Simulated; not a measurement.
# Choice of functional: Au

```
Au
1.0
     2.90000    0.00000    0.00000
    -1.45000    2.51147    0.00000
     0.00000    0.00000    4.88000
Au
2
Direct
  0.33333 0.66667 0.75000
  0.66667 0.33333 0.25000
```

Atom numbers follow the list: Au1, Au2.

The cell is COD entry 1545302, as deposited and not checked against the literature; nothing was relaxed.

Spin–orbit coupling is left out, though it moves levels of the heavy atoms by tenths of an eV or more.

One fixed cell is solved with several functionals by all-electron LAPW, scalar-relativistically. A positive pressure means that the functional wants a larger cell.

Numerical set-up: a Γ-centred 14×14×8 k mesh, Fermi–Dirac smearing of 0.03 eV, basis error target 0.5 meV/atom, no spin polarisation.

| setting | P (GPa) | lowest level at Γ above −25 eV, from the valence-band top or, without a gap, the Fermi level (eV) |
| --- | --- | --- |
| PBE | 1.98 | -9.43 |
| LDA | -10.70 | -9.49 |
| PBEsol | -6.39 | -9.47 |
| r²SCAN | -1.42 | -9.63 |

Time and hardware: 4 timed runs behind this (inputs of 2 atoms) took 62 to 78 s of wall time each, on one thread of Arm Neoverse V1 (where recorded). Some hosts were shared with other jobs. The program was a development build.
